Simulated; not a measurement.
# SnS (Fm-3m): exact exchange against the cheap answer

The task here is to estimate one member of a computed series from the others.

Computed with an electronic-structure code (DFT at several levels, plane waves, PAW, unless a step's input says otherwise).

1 further run of the same task is left out (it didn't finish). Runs told in other sessions of the task aren't counted.

**The system as given**

It takes space group Fm-3m (No. 225, cubic). The conventional cell has a = 5.800 Å, b = 5.800 Å, c = 5.800 Å, α = 90.00°, β = 90.00°, γ = 90.00°. Sn (site symmetry m-3m) has 6 S at 2.90 Å in its first shell of neighbours. Around S (site symmetry m-3m) lie 6 Sn at 2.90 Å.

As a file:

```
Sn S
1.0
     0.00000    2.90000    2.90000
     2.90000    0.00000    2.90000
     2.90000    2.90000    0.00000
Sn S
1 1
Direct
  0.50000 0.50000 0.50000
  0.00000 0.00000 0.00000
```

An earlier run on this cell at PBE gave 1.30 GPa at 24.389 Å³/atom (8×8×8 mesh), gap on the mesh 0.63 eV.

All runs below keep this geometry.

Levels to run, all on a 4×4×4 mesh: PBE; PBE0 + D4; HSE06 form (screening 0.6 Å⁻¹); PBE0; B3LYP. Hardware: 4 threads of Arm Neoverse V2, shared host.

Set-up of the first run:

The input, input.yaml:

```yaml
crystal:
  lattice:
    - [0.0, 2.9, 2.9]
    - [2.9, 0.0, 2.9]
    - [2.9, 2.9, 0.0]
  atoms:
    - { symbol: Sn, position: [0.5, 0.5, 0.5] }
    - { symbol: S, position: [0.0, 0.0, 0.0] }
basis:
  ecutwfc: 420
  ecutrho_ratio: 4
kpoints:
  mp_grid: { grid: [4, 4, 4] }
hamiltonian:
  xc: pbe
scf:
  occupations: { method: gaussian, width: 0.05 }
output:
  forces: true
  stress: true
  eigenvalues: true
  populations: true
  write_density: true
  write_potential: true
  elf: true
  volumetric_format: npy
```

Command:

```bash
> dft run input.yaml --threads 4 --pin off --max-ram 8192MiB --backend cpu --events-out ev --progress --plain --runs-dir out
```

Among the steps run: PBE; PBE0 + D4; HSE06 form (screening 0.6 Å⁻¹); PBE0; B3LYP.

One table of the session follows, with a row left open; its other results are not shown here.

It belongs to the step «The sweep». 

```
                         level  gap on the mesh (eV)
                           PBE                  0.61
                     PBE0 + D4                  0.97
HSE06 form (screening 0.6 Å⁻¹)                     ?
                          PBE0                  0.97
                         B3LYP                  0.63
```

Estimate the missing values for HSE06 form (screening 0.6 Å⁻¹).

As computed: gap on the mesh (eV): 0.62. In the column «gap on the mesh (eV)» it lies between PBE (0.61) and B3LYP (0.63).

Against 0.61 eV at PBE, the runs with exact exchange give 0.62 (HSE06 form (screening 0.6 Å⁻¹)) to 0.97 eV (PBE0 + D4). Levels with a dispersion term owe part of their pull to it. Gaps are over this coarse mesh alone, and total energies of different levels can't be compared. The program warned that the SCF threshold is loose for the stress of this hybrid run.

Caveats from the session: Warnings in the runs' records: stress scf threshold loose, stress exchange threshold loose.

Cost: 6 timed runs behind this (inputs of 2 atoms) needed 0.31 to 4.2 s of wall time each (median 4 s), on 4 threads of Arm Neoverse V2. Of these: PBE single point (2 runs), 0.31 to 0.44 s each; B3LYP single point, 4 s; PBE0 single point, 4 s. Each time covers all that its run computed. The machines were shared with other jobs. The program was a development build.
